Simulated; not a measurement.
A relaxation computed with an electronic-structure code, from input to last step.

```yaml
crystal:
  lattice:
    - [2.808, 0.0, 0.0]
    - [0.0, 4.574, 0.0]
    - [0.0, 0.0, 5.752]
  atoms:
    - { symbol: Li, position: [0.0, 0.0, 0.1161] }
    - { symbol: Li, position: [0.5, 0.5, 0.8839] }
    - { symbol: Mn, position: [0.0, 0.0, 0.63477], spin: 3.44 }
    - { symbol: Mn, position: [0.5, 0.5, 0.36523], spin: 3.44 }
    - { symbol: O, position: [0.0, 0.5, 0.1423] }
    - { symbol: O, position: [0.5, 0.0, 0.8577] }
    - { symbol: O, position: [0.0, 0.5, 0.5993], spin: 0.18 }
    - { symbol: O, position: [0.5, 0.0, 0.4007], spin: 0.18 }
basis:
  ecutwfc: 420
kpoints:
  mp_grid: { grid: [12, 8, 6] }
hamiltonian:
  xc: pbe
scf:
  occupations: { method: gaussian, width: 0.01 }
output:
  forces: true
  stress: true
  eigenvalues: true
  populations: true
  write_density: true
  write_potential: true
  elf: true
  volumetric_format: npy
magnetization:
  spin_polarized: true
relax:
  adjacent_minimum: "off"
  f_tol: 0.005
  max_steps: 80
  cell: { stress_tol: 0.05 }
```

```bash
dft run input.yaml --threads 2 --pin off --max-ram 5120MiB --backend cpu --events-out ev --progress --plain --runs-dir out
```

Level of theory: DFT PBE, scalar-relativistic, plane waves, PAW.

Of 14 frames 9 are shown, positions in Å and forces in eV/Å; the SCF threshold varies from step to step. Steps run on the plane waves of an earlier cell, with a Pulay correction in the pressure. The basis is chosen afresh for the last frame, the zero of the energies, and at times for earlier ones too; energy and pressure step there, also at an unchanged geometry. Here that happened at step 8 (-2 meV/atom, 0.4 GPa); the frames before carry an error of that size.

```xyz
8
Lattice="2.8080 0.0000 0.0000 0.0000 4.5740 0.0000 0.0000 0.0000 5.7520" Properties=species:S:1:pos:R:3:forces:R:3 pbc="T T T" step=1 free_energy_over_end_meV_per_atom=8.31 pressure_GPa=4.58
Li    0.0000    0.0000    0.6678    0.0000    0.0000    0.0590
Li    1.4040    2.2870    5.0842    0.0000    0.0000   -0.0590
Mn    0.0000    0.0000    3.6512    0.0000    0.0000    0.0763
Mn    1.4040    2.2870    2.1008    0.0000    0.0000   -0.0763
O     0.0000    2.2870    0.8185    0.0000    0.0000   -0.2544
O     1.4040    0.0000    4.9335    0.0000    0.0000    0.2544
O     0.0000    2.2870    3.4472    0.0000    0.0000    0.1437
O     1.4040    0.0000    2.3048    0.0000    0.0000   -0.1437
8
Lattice="2.8197 0.0000 0.0000 0.0000 4.6345 0.0000 0.0000 0.0000 5.7595" Properties=species:S:1:pos:R:3:forces:R:3 pbc="T T T" step=2 free_energy_over_end_meV_per_atom=4.24 pressure_GPa=1.55
Li    0.0000    0.0000    0.6907    0.0000    0.0000    0.0337
Li    1.4098    2.3173    5.0687    0.0000    0.0000   -0.0337
Mn    0.0000    0.0000    3.6764    0.0000    0.0000   -0.0445
Mn    1.4098    2.3173    2.0831    0.0000    0.0000    0.0445
O     0.0000    2.3173    0.7969    0.0000    0.0000   -0.0482
O     1.4098    0.0000    4.9626    0.0000    0.0000    0.0482
O     0.0000    2.3173    3.4336    0.0000    0.0000    0.0612
O     1.4098    0.0000    2.3259    0.0000    0.0000   -0.0612
8
Lattice="2.8118 0.0000 0.0000 0.0000 4.7392 0.0000 0.0000 0.0000 5.7175" Properties=species:S:1:pos:R:3:forces:R:3 pbc="T T T" step=4 free_energy_over_end_meV_per_atom=2.62 pressure_GPa=0.42
Li    0.0000    0.0000    0.6936    0.0000    0.0000    0.0147
Li    1.4059    2.3696    5.0239    0.0000    0.0000   -0.0147
Mn    0.0000    0.0000    3.6388    0.0000    0.0000    0.0365
Mn    1.4059    2.3696    2.0786    0.0000    0.0000   -0.0365
O     0.0000    2.3696    0.7880    0.0000    0.0000    0.0857
O     1.4059    0.0000    4.9294    0.0000    0.0000   -0.0857
O     0.0000    2.3696    3.4278    0.0000    0.0000   -0.0323
O     1.4059    0.0000    2.2897    0.0000    0.0000    0.0323
8
Lattice="2.8115 0.0000 0.0000 0.0000 4.7614 0.0000 0.0000 0.0000 5.7294" Properties=species:S:1:pos:R:3:forces:R:3 pbc="T T T" step=5 free_energy_over_end_meV_per_atom=2.66 pressure_GPa=0.00
Li    0.0000    0.0000    0.6961    0.0000    0.0000    0.0073
Li    1.4057    2.3807    5.0333    0.0000    0.0000   -0.0073
Mn    0.0000    0.0000    3.6429    0.0000    0.0000    0.0162
Mn    1.4057    2.3807    2.0864    0.0000    0.0000   -0.0162
O     0.0000    2.3807    0.7977    0.0000    0.0000    0.0168
O     1.4057    0.0000    4.9316    0.0000    0.0000   -0.0168
O     0.0000    2.3807    3.4340    0.0000    0.0000   -0.0050
O     1.4057    0.0000    2.2953    0.0000    0.0000    0.0050
8
Lattice="2.8115 0.0000 0.0000 0.0000 4.7642 0.0000 0.0000 0.0000 5.7283" Properties=species:S:1:pos:R:3:forces:R:3 pbc="T T T" step=7 free_energy_over_end_meV_per_atom=2.67 pressure_GPa=0.00
Li    0.0000    0.0000    0.6991    0.0000    0.0000    0.0003
Li    1.4058    2.3821    5.0292    0.0000    0.0000   -0.0003
Mn    0.0000    0.0000    3.6435    0.0000    0.0000   -0.0031
Mn    1.4058    2.3821    2.0848    0.0000    0.0000    0.0031
O     0.0000    2.3821    0.7975    0.0000    0.0000   -0.0013
O     1.4058    0.0000    4.9309    0.0000    0.0000    0.0013
O     0.0000    2.3821    3.4326    0.0000    0.0000   -0.0018
O     1.4058    0.0000    2.2957    0.0000    0.0000    0.0018
8
Lattice="2.8115 0.0000 0.0000 0.0000 4.7642 0.0000 0.0000 0.0000 5.7283" Properties=species:S:1:pos:R:3:forces:R:3 pbc="T T T" step=8 free_energy_over_end_meV_per_atom=0.28 pressure_GPa=0.41
Li    0.0000    0.0000    0.6991    0.0000    0.0000    0.0003
Li    1.4058    2.3821    5.0292    0.0000    0.0000   -0.0003
Mn    0.0000    0.0000    3.6435    0.0000    0.0000   -0.0028
Mn    1.4058    2.3821    2.0848    0.0000    0.0000    0.0028
O     0.0000    2.3821    0.7975    0.0000    0.0000   -0.0024
O     1.4058    0.0000    4.9309    0.0000    0.0000    0.0024
O     0.0000    2.3821    3.4326    0.0000    0.0000   -0.0005
O     1.4058    0.0000    2.2957    0.0000    0.0000    0.0005
8
Lattice="2.8090 0.0000 0.0000 0.0000 4.8126 0.0000 0.0000 0.0000 5.7199" Properties=species:S:1:pos:R:3:forces:R:3 pbc="T T T" step=10 free_energy_over_end_meV_per_atom=0.37 pressure_GPa=-0.02
Li    0.0000    0.0000    0.6995    0.0000    0.0000    0.0003
Li    1.4045    2.4063    5.0203    0.0000    0.0000   -0.0003
Mn    0.0000    0.0000    3.6351    0.0000    0.0000   -0.0016
Mn    1.4045    2.4063    2.0848    0.0000    0.0000    0.0016
O     0.0000    2.4063    0.7972    0.0000    0.0000    0.0042
O     1.4045    0.0000    4.9227    0.0000    0.0000   -0.0042
O     0.0000    2.4063    3.4305    0.0000    0.0000   -0.0038
O     1.4045    0.0000    2.2893    0.0000    0.0000    0.0038
8
Lattice="2.8090 0.0000 0.0000 0.0000 4.8126 0.0000 0.0000 0.0000 5.7199" Properties=species:S:1:pos:R:3:forces:R:3 pbc="T T T" step=11 free_energy_over_end_meV_per_atom=0.00 pressure_GPa=0.00
Li    0.0000    0.0000    0.6995    0.0000    0.0000    0.0003
Li    1.4045    2.4063    5.0203    0.0000    0.0000   -0.0003
Mn    0.0000    0.0000    3.6351    0.0000    0.0000   -0.0016
Mn    1.4045    2.4063    2.0848    0.0000    0.0000    0.0016
O     0.0000    2.4063    0.7972    0.0000    0.0000    0.0040
O     1.4045    0.0000    4.9227    0.0000    0.0000   -0.0040
O     0.0000    2.4063    3.4305    0.0000    0.0000   -0.0034
O     1.4045    0.0000    2.2893    0.0000    0.0000    0.0034
8
Lattice="2.8082 0.0000 0.0000 0.0000 4.8206 0.0000 0.0000 0.0000 5.7164" Properties=species:S:1:pos:R:3:forces:R:3 pbc="T T T" step=14 free_energy_over_end_meV_per_atom=0.00 pressure_GPa=0.03
Li    0.0000    0.0000    0.6995    0.0000    0.0000   -0.0007
Li    1.4041    2.4103    5.0169    0.0000    0.0000    0.0007
Mn    0.0000    0.0000    3.6322    0.0000    0.0000    0.0024
Mn    1.4041    2.4103    2.0842    0.0000    0.0000   -0.0024
O     0.0000    2.4103    0.7968    0.0000    0.0000    0.0008
O     1.4041    0.0000    4.9197    0.0000    0.0000   -0.0008
O     0.0000    2.4103    3.4292    0.0000    0.0000    0.0019
O     1.4041    0.0000    2.2872    0.0000    0.0000   -0.0019
```

Time: 7.9 min on 2 threads of Arm Neoverse V1, with other jobs on the host, peak memory 0.86 GiB.

The state reached may not be the lowest one. The program reads another magnetic order as possibly lower. Moments started parallel, and an antiferromagnetic order may lie lower.